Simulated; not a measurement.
**CaF3 under changes of volume**

One of the cells (11.627 Å³/atom); the others are scaled copies at fixed shape and fractional positions:

```xyz
4
Lattice="-1.8994 1.8994 3.2227 1.8994 -1.8994 3.2227 1.8994 1.8994 -3.2227" Properties=species:S:1:pos:R:3 pbc="T T T"
Ca    0.0000    0.0000    0.0000
F     0.0000    0.0000    3.2227
F     1.8994    0.0000    1.6113
F     0.0000    1.8994    1.6113
```

The cell comes from a database or a generator and needn't be the stable form of this composition.

* Program: an electronic-structure code
* Functional: r2SCAN
* Potentials or basis: built-in PAW
* Cutoff: 500 eV (not typed: the program's choice for these potentials)
* k mesh: 10 × 10 × 10
* Occupations: fermi-dirac, width 0.05 eV
* Spin: no spin polarisation

```csv
volume (Å³/atom),energy over the lowest point (meV/atom),pressure (GPa)
10.929,1.62,2.2
11.162,0.00,0.2
11.394,1.12,-1.6
11.627,4.67,-3.1
11.859,10.37,-4.5
12.092,17.98,-5.8
12.324,?,?
```

What does the run at 12.324 Å³/atom give?

Energy over the lowest point 27.29 meV/atom; pressure -6.9 GPa.

Worked out: A Birch-Murnaghan fit of order 3 (a polynomial in V^(-2/3)) to the other rows has its minimum at 11.18 Å³/atom with B0 = V·E''(V) = 90 GPa and B' = 4.9 at fixed shape and positions, which overstates the stiffness. It gives 27.25 meV/atom at 12.324 Å³/atom, against the run's 27.29, and -dE/dV = -6.9 GPa, against -6.9.

Energies are extrapolated to zero smearing.

Caveats: an odd number of electrons without spin polarisation forces a metal; a magnetic or distorted state may lie lower; the PAW data sets come from PBE, with cores solved anew for the run's functional, which leaves a small shift of forces and pressure.

Run times: 7 timed runs behind this (r2SCAN single point; inputs of 4 atoms) took 7.1 to 11 s of wall time each (median 9.7 s), on 2 threads of Arm Neoverse V1. Launch command: `dft run input.yaml --threads 2 --pin off --max-ram 5632MiB --backend cpu --events-out ev --progress --plain --runs-dir out`. The hosts were shared, so the times are rough. The program was a development build.
